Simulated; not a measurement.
**Gd2O3: a bulk modulus from differences**

It was relaxed at this level from a Materials Project cell.

Computed with an electronic-structure code, DFT PBE, scalar-relativistic, plane waves, PAW. Settings of the last relaxation (5-atom cell): 420 eV, 6×6×4 k points, Gaussian smearing of 0.02 eV, collinear spin.

```yaml
crystal:
  lattice:
    - [3.74103, 0.00000, 0.00000]
    - [-1.87052, 3.23983, 0.00000]
    - [0.00000, 0.00000, 5.96259]
  atoms:
    - { symbol: Gd, position: [0.66667, 0.33333, 0.75111] }
    - { symbol: Gd, position: [0.33333, 0.66667, 0.24889] }
    - { symbol: O, position: [0.00000, 0.00000, 0.00000] }
    - { symbol: O, position: [0.66667, 0.33333, 0.35472] }
    - { symbol: O, position: [0.33333, 0.66667, 0.64528] }
```

The cell was set to several volumes, with shape and atoms relaxed at each where symmetry leaves them free. Pressure is positive in compression, and energies count from the lowest row.

```
row  V (Å³/atom)  P (GPa)  ΔE (meV/atom)  gap on mesh (eV)  largest moment (μB)
  1       12.719    21.14          102.9              3.15                 6.74
  2       13.153        ?              ?                 ?                    ?
  3       13.586     9.01           23.2              3.06                 6.76
  4       14.020     4.17            5.5              2.99                 6.77
  5       14.454     0.01            0.0              2.91                 6.78
  6       14.887    -3.58            4.9              2.83                 6.78
  7       15.321    -6.65           18.9              2.74                 6.79
  8       15.899   -10.08           49.1              2.61                 6.80
```

**Question.** Find B = −V·ΔP/ΔV from rows 4 and 6 and from rows 1 and 3, and from the two its slope B′ and its value B0 at zero pressure.

**Answer.** Rows 4 and 6 give −(14.020 + 14.887)/2 × (-3.58 − (4.17))/(14.887 − 14.020) = 129.2 GPa at a mean pressure of 0.29 GPa. Rows 1 and 3 give −(12.719 + 13.586)/2 × (9.01 − (21.14))/(13.586 − 12.719) = 184.0 GPa at a mean pressure of 15.07 GPa. So B′ = (184.0 − 129.2)/(15.07 − (0.29)) = 3.71 and B0 = 129.2 − 3.71 × (0.29) = 128.1 GPa. A third-order Birch–Murnaghan fit to all the energies gives B0 = 127.9 GPa and B′ = 4.0.

**Question.** Estimate the pressure and energy of row 2.

**Answer.** From row 5, V0 = 14.454 × (1 + (0.01)/128.1) = 14.455 Å³/atom. Murnaghan's form P = (B0/B′)·[(V0/V)^B′ − 1] gives (128.1/3.71) × [(14.455/13.153)^3.71 − 1] = 14.48 GPa; the computed pressure is 14.62 GPa, so the estimate is off by -0.14 GPa. The work of compression from row 3, with the mean of the two pressures, gives ΔE = 23.2 + (14.48 + 9.01)/2 × (13.586 − 13.153)/160.2 × 1000 = 54.9 meV/atom (1 eV/Å³ = 160.2 GPa); the computed value is 54.8 meV/atom. Its largest moment is 6.75 μB.

**Question.** Fit the gap against pressure through the other rows and estimate it at the computed pressure of row 2.

**Answer.** Over the 7 rows the mean pressure is 2.0029 GPa and the mean gap is 2.899 eV. The sums of products of deviations are S_xx = 676 and S_xy = 11.36, so the slope is 11.36/676 = 0.0168 (r = 0.95, rms misfit 0.05 eV). At 14.62 GPa the line gives 2.899 + (0.0168) × (14.62 − 2.0029) = 3.11 eV. The computed value is 3.12 eV, so the line is off by -0.01 eV, less than the largest miss among the fitted rows (0.09 eV). The rows follow a line poorly: the gap bends, or the lowest transition changes along the series.

Kohn–Sham gaps at this level usually fall short of measured ones. The 4f shell of Gd is treated without a Hubbard U, which places its levels poorly. The magnetic state reached may not be the lowest. All volumes keep the k mesh of the relaxed cell. A later test with randomly moved atoms came back to the same energy, though modes that don't fit the test's cell weren't probed.

Wall-clock times with 5 atoms in the input, where recorded: PBE fixed-volume relaxation (7 runs), 14 to 20 s each; PBE cell relaxation, 28 s. They ran on one thread of AMD EPYC 9R45 (Zen 5). Launch command: `dft run input.yaml --threads 1 --pin off --max-ram 2560MiB --backend cpu --events-out ev --progress --plain --runs-dir out`. The times give a sense of scale, and aren't a controlled comparison. The hosts were shared with other jobs. The program was a development build.
